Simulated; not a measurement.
## VO2 under changes of volume

One of the cells (11.418 Å³/atom); the others are scaled copies at fixed shape and fractional positions:

```
V O
1.0
     6.01500   -1.84650    0.00000
     6.01500    1.84650    0.00000
    -1.78036    0.00000    6.16820
V O
4 8
Cartesian
  -0.0673 0.0000 4.3177
  10.3170 0.0000 1.8505
  1.8563 0.0000 1.6963
  8.3934 0.0000 4.4719
  2.0356 0.0000 3.8675
  8.2141 0.0000 2.3007
  0.0729 0.0000 2.4981
  10.1767 0.0000 3.6701
  1.6321 0.0000 0.0555
  8.6176 0.0000 6.1127
  3.8243 0.0000 1.6716
  6.4254 0.0000 4.4966
```

```yaml
Program: an electronic-structure code
Functional: PBEsol
Dispersion: D4
Potentials_or_basis: built-in PAW
Cutoff: "420 eV (not typed: the program's choice for these potentials)"
k_mesh: 8 × 8 × 5
Occupations: fermi-dirac, width 0.05 eV
Spin: collinear spin, ferromagnetic start
Starting_moments: "[2.0, 2.0, 2.0, 2.0, 0.0, 0.0, 0.0, 0.0, 0.0, 0.0, 0.0, 0.0] μB"
```

```tsv
volume (Å³/atom)	energy over the lowest point (meV/atom)	pressure (GPa)	largest force (eV/Å)
10.733	13.90	10.1	3.726
10.961	3.39	4.8	3.456
11.190	0.00	0.1	3.203
11.418	3.06	-4.2	2.968
11.646	11.86	-8.0	2.747
11.875	?	?	?
12.103	44.44	-14.5	2.349
```

Q: What does the run at 11.875 Å³/atom give?

A: Energy over the lowest point 25.85 meV/atom; pressure -11.5 GPa; largest force 2.541 eV/Å.

Worked out: A Birch-Murnaghan fit of order 3 (a polynomial in V^(-2/3)) to the other rows has its minimum at 11.19 Å³/atom with B0 = V·E''(V) = 220 GPa and B' = 4.4 at fixed shape and positions, which overstates the stiffness. It gives 25.87 meV/atom at 11.875 Å³/atom, against the run's 25.85, and -dE/dV = -11.5 GPa, against -11.5.

Energies are extrapolated to zero smearing.

Caveats: pairwise dispersion overbinds metals, which lowers pressure and volume; the PAW data sets come from PBE, with cores solved anew for the run's functional, which leaves a small shift of forces and pressure; forces of over 1 eV/Å show positions far from the minimum, so gaps and moduli don't describe the material at rest.

Run times: 7 timed runs behind this (PBEsol+D4 single point; inputs of 12 atoms) took 94 s to 2.6 min of wall time each (median 1.7 min), on 2 threads of Intel Xeon Platinum 8488C (Sapphire Rapids). Launch command: `dft run input.yaml --threads 2 --pin off --max-ram 5120MiB --backend cpu --events-out ev --progress --plain --runs-dir out`. The hosts were shared with other jobs. The program was a development build.
